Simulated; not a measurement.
# GaN: symmetry broken, then relaxed

This session takes GaN and sets out to break the symmetry and see whether a relaxation comes back.

Method: DFT r2SCAN, scalar-relativistic, plane waves, PAW.

2 further runs of the same task are left out: 2 set aside as unsound or not needed. Runs told in other sessions of the task aren't counted.

## (1) The structure to begin with

Symmetry: F-43m, No. 216, cubic system. The conventional cell has a = 4.498 Å, b = 4.498 Å, c = 4.498 Å, α = 90.00°, β = 90.00°, γ = 90.00°. Ga (site symmetry -43m) is surrounded by 4 N at 1.95 Å. N (site symmetry -43m) has 4 Ga at 1.95 Å in its first shell of neighbours.

Structure file:

```
CELL_PARAMETERS angstrom
4.49787 0.00000 0.00000
0.00000 -4.49787 0.00000
0.00000 0.00000 -4.49787
ATOMIC_POSITIONS crystal
Ga 0.00000 0.00000 0.00000
Ga 0.50000 0.50000 0.00000
Ga 0.50000 0.00000 0.50000
Ga 0.00000 0.50000 0.50000
N 0.75000 0.75000 0.75000
N 0.25000 0.25000 0.75000
N 0.25000 0.75000 0.25000
N 0.75000 0.25000 0.25000
```

It goes back to an entry of the Materials Project.

It is built from the cell relaxed beforehand with the same method (11.37 Å³/atom).

## (2) Zero of energy

The cell is repeated 4 times, 8 atoms in all. The reference gives a free energy of -16705.4926 eV, pressure 0.00 GPa, largest force 0.000 eV/Å and gap on the mesh 2.17 eV. It was computed beforehand with the settings of the runs below.

## (3) The disturbance

All atoms moved at random, sigma 0.25 Å a component. Displacements in the unstrained cell, with the mean shift removed:

| atom | ux (Å) | uy (Å) | uz (Å) |
| --- | --- | --- | --- |
| Ga1 | -0.044 | 0.163 | 0.001 |
| Ga2 | 0.250 | -0.188 | 0.219 |
| Ga3 | -0.347 | 0.552 | 0.283 |
| Ga4 | -0.073 | -0.205 | 0.200 |
| N5 | -0.112 | -0.117 | -0.166 |
| N6 | 0.279 | 0.018 | -0.182 |
| N7 | 0.175 | -0.139 | 0.241 |
| N8 | -0.129 | -0.083 | -0.596 |

## (4) Single point of the disturbed structure

The input, input.yaml:

```yaml
crystal:
  lattice:
    - [4.4978735351, 0.0, 0.0]
    - [0.0, -4.4978735351, 0.0]
    - [0.0, 0.0, -4.4978735351]
  atoms:
    - { symbol: Ga, position: [-0.0096964676, -0.036193976, -0.000174753] }
    - { symbol: Ga, position: [0.5556270224, 0.5418920776, -0.0487233909] }
    - { symbol: Ga, position: [0.4227851595, -0.1226181678, 0.4369817566] }
    - { symbol: Ga, position: [-0.01613654, 0.5455759442, 0.4554445201] }
    - { symbol: "N", position: [0.7251094787, 0.7760459827, 0.7869641512] }
    - { symbol: "N", position: [0.3120777812, 0.2460194092, 0.7905307515] }
    - { symbol: "N", position: [0.288823187, 0.7808718275, 0.1964426888] }
    - { symbol: "N", position: [0.7214103789, 0.2684069026, 0.3825342758] }
basis:
  ecutwfc: 500
kpoints:
  mp_grid: { grid: [6, 6, 6] }
hamiltonian:
  xc: r2scan
scf:
  occupations: { method: gaussian, width: 0.05 }
output:
  forces: true
  stress: true
  eigenvalues: true
  write_density: true
  write_potential: true
  elf: true
  volumetric_format: npy
```

Started as:

```bash
$ dft run input.yaml --threads 1 --pin off --max-ram 2560MiB --backend cpu --events-out ev --progress --plain --runs-dir out
```

Further runs follow: relaxation of the disturbed structure.

Q: Predict the outcome of this session. Wanted: end of the relaxation, from the reference; final space group; volume change.

As calculated:

```
                                 quantity                                      value
                  cost of the disturbance                            2290.0 meV/atom
end of the relaxation, from the reference                              +0.0 meV/atom
                        final space group  F-43m (tolerance 0.05 Å; reference F-43m)
                            volume change                                    +0.03 %
```

What this shows: The relaxation returns to the undisturbed structure, within 1.5 meV/atom: a sign of a true local minimum against this disturbance. Where forces pass 15 eV/Å atoms stand far too close, the PAW spheres overlap strongly and those numbers are rough.

Wall-clock times, where recorded: r2SCAN single point (2 runs, 8 atoms), 14 s to 1.8 min each; r2SCAN cell relaxation (2 runs, 2 to 8 atoms), 28 s to 13 min each. They ran on one thread of Intel Xeon Platinum 8259CL (Skylake/Cascade Lake) or Intel Xeon Platinum 8488C (Sapphire Rapids). Each time covers all that its run computed. The hosts were shared, so the times are rough. The program was a development build.
